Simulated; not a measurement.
Single points with r2SCAN, PAW, spin-restricted, at the geometries given.

Problem. Which of them gave these results: gap on the mesh 2.73 eV, pressure 2.1 GPa, largest force 0.19 eV/Å, largest positive Bader charge +2.03 e?
A.
Te2Mo (500 eV, 11×11×3 mesh on the cell that ran, as a rule the primitive one, fermi-dirac 0.1 eV)
```
Mo Te
1.0
     3.57173    0.00000    0.00000
    -1.78587    3.09321    0.00000
     0.00000    0.00000   14.17326
Mo Te
2 4
Cartesian
  -0.0002 2.0622 3.5433
  1.7857 1.0310 10.6299
  -0.0002 2.0622 8.8583
  1.7857 1.0310 1.7717
  -0.0002 2.0622 12.4016
  1.7859 1.0313 5.3150
```
B.
RbYS2 (500 eV, 7×7×7 mesh on the cell that ran, as a rule the primitive one, fermi-dirac 0.0115 eV)
```
Y Rb S
1.0
     4.01877    0.00000    0.00000
    -2.00938    3.48035    0.00000
    -2.00938    1.16012    7.56067
Y Rb S
1 1 2
Direct
  0.50000 0.50000 0.50000
  0.00000 0.00000 0.00000
  0.23090 0.76910 0.69270
  0.76910 0.23090 0.30730
```
C.
W (500 eV, 15×15×15 mesh on the cell that ran, as a rule the primitive one, fermi-dirac 0.1 eV)
Space group Im-3m (No. 229). a = 3.199 Å, b = 3.199 Å, c = 3.199 Å, α = 90.00°, β = 90.00°, γ = 90.00°
| atom | site | symmetry | x | y | z |
| --- | --- | --- | --- | --- | --- |
| W | 2a | m-3m | 0.0000 | 0.0000 | 0.0000 |

Solution. B. The others gave W: no gap, -8.5 GPa; Te2Mo: gap 0.90 eV, 1.0 GPa.

Origins: W, a database entry at a rescaled volume; Te2Mo, a database entry at a rescaled volume; RbYS2, a database entry at a rescaled volume. Caveats for one or more cells: no spin-orbit coupling, which can shift this gap by tenths of an eV.

Run times: 3 timed runs behind this took 23 to 80 s of wall time each, on one thread (processor not recorded). Launch command of the longest: `dft run input.yaml --threads 1 --pin off --max-ram 2560MiB --backend cpu --events-out ev --progress --plain --runs-dir out`. The program was a development build.
